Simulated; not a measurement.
KAlH4: a ladder of calculations

Cell of run 1: a computed structure from the Materials Project (it need not be an observed phase), taken as it stands.

```
CELL_PARAMETERS angstrom
8.76807 0.00000 0.00000
0.00000 5.72013 0.00000
0.00000 0.00000 7.27133
ATOMIC_POSITIONS crystal
K 0.82354 0.75000 0.83463
K 0.17646 0.25000 0.16537
K 0.67646 0.25000 0.33463
K 0.32354 0.75000 0.66537
Al 0.56879 0.25000 0.82055
Al 0.43121 0.75000 0.17945
Al 0.93121 0.75000 0.32055
Al 0.06879 0.25000 0.67945
H 0.92215 0.97936 0.18920
H 0.07785 0.47936 0.81080
H 0.57785 0.02064 0.68920
H 0.42215 0.52064 0.31080
H 0.07785 0.02064 0.81080
H 0.92215 0.52064 0.18920
H 0.42215 0.97936 0.31080
H 0.57785 0.47936 0.68920
H 0.71594 0.25000 0.95567
H 0.28406 0.75000 0.04433
H 0.78406 0.75000 0.45567
H 0.21594 0.25000 0.54433
H 0.09002 0.75000 0.43398
H 0.90998 0.25000 0.56602
H 0.40998 0.25000 0.93398
H 0.59002 0.75000 0.06602
```

Atoms are numbered from 1 in the order listed; like atoms form one site, named after its first atom.

All runs are DFT with the program (plane waves and PAW, scalar-relativistic unless spin–orbit coupling is named, Γ-centred meshes, Fermi–Dirac smearing where given) in this cell.

Run 1: PBE, atoms as given; 420 eV, 3×5×4 k-points, smearing 0.02 eV.
Run 2: r2SCAN, atoms as given; 500 eV, 3×5×4 k-points, smearing 0.02 eV.
Run 3: LDA, atoms as given; 420 eV, 3×5×4 k-points, smearing 0.02 eV.

| run | K V_zz (η) | Al V_zz (η) | H17 V_zz (η) | H21 V_zz (η) |
| --- | --- | --- | --- | --- |
| 1 | -0.62 (0.56) | -0.35 (0.48) | 0.90 (0.03) | 1.02 (0.00) |
| 2 | -0.70 (0.56) | -0.34 (0.46) | 0.90 (0.03) | 1.02 (0.00) |
| 3 | ? | ? | ? | ? |

V_zz in 10²¹ V/m²; 4 of the 5 sets of like atoms are followed.

(1) Estimate the row of run 3.

Results:

(1) K: -0.57 (0.54); Al: -0.36 (0.45); H17: 0.89 (0.03); H21: 1.01 (0.00). It lies nearest to run 1, from whose tensors on these sites it differs by 0.06 at most (largest principal value of the difference, on K).

With these PAW files V_zz is typically within 2 to 3 % of all-electron values, but misses above 10 % occur on Al.

Cost: 3 timed runs behind this (inputs of 24 atoms) took 25 to 63 s of wall time each, on one thread of Arm Neoverse V2. Launch command: `dft run input.yaml --threads 1 --pin off --max-ram 2560MiB --backend cpu --events-out ev --progress --plain --runs-dir out`. The hosts were shared, and the program was a development build.
